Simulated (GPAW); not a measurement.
Crystal: BN.

```
B N
1.0
    -0.16678    1.82454    2.17833
     1.74589    0.13820    1.87336
     1.77924    1.55291    0.10485
B N
1 1
Cartesian
  3.5130 1.6935 1.9814
  2.5309 2.6343 3.1142
```

The cell comes from a database or a generator and needn't be the stable form of this composition.

The cell isn't the ideal one: cell sheared at random, sigma 0.1, atoms nudged by 0.01 Å.

Base run:

| Property | Result |
| --- | --- |
| Program | GPAW 26.7.0 |
| Functional | AM05 |
| Potentials or basis | PAW data sets generated in the run's folder for this functional |
| Cutoff | 800 eV |
| Basis | pw |
| k mesh | 11 × 14 × 14 |
| Occupations | fermi-dirac, width 0.05 eV |
| Spin | no spin polarisation |

Its results: band gap on the k mesh 1.09 eV, indirect (least direct gap 2.11 eV); pressure 20.9 GPa; largest force 1.444 eV/Å.

Question: The run is repeated on the same cell with these changes: functional from AM05 to PBE; potentials or basis from PAW data sets generated in the run's folder for this functional to GPAW PAW data sets (gpaw-data 1.2.1). What comes out?

Answer: Band gap on the k mesh 1.26 eV, indirect (least direct gap 2.17 eV); pressure 28.2 GPa; largest force 1.494 eV/Å.

Caveats: an odd mesh through Γ misses points on the zone boundary, where band edges often lie; forces of over 1 eV/Å show positions far from the minimum, so gaps and moduli don't describe the material at rest; so large a pressure means that the cell lies far from this level's equilibrium, or that cutoff or potentials fall short (some runs); the pressure on the cell as given is tens of GPa (some runs).

Wall times with 2 atoms in the input: AM05 single point, 59 s; PBE single point, 64 s. They ran on one thread of AMD EPYC 9R45 (Zen 5). The times give a sense of scale, and aren't a controlled comparison. The hosts were shared, so the times are rough.
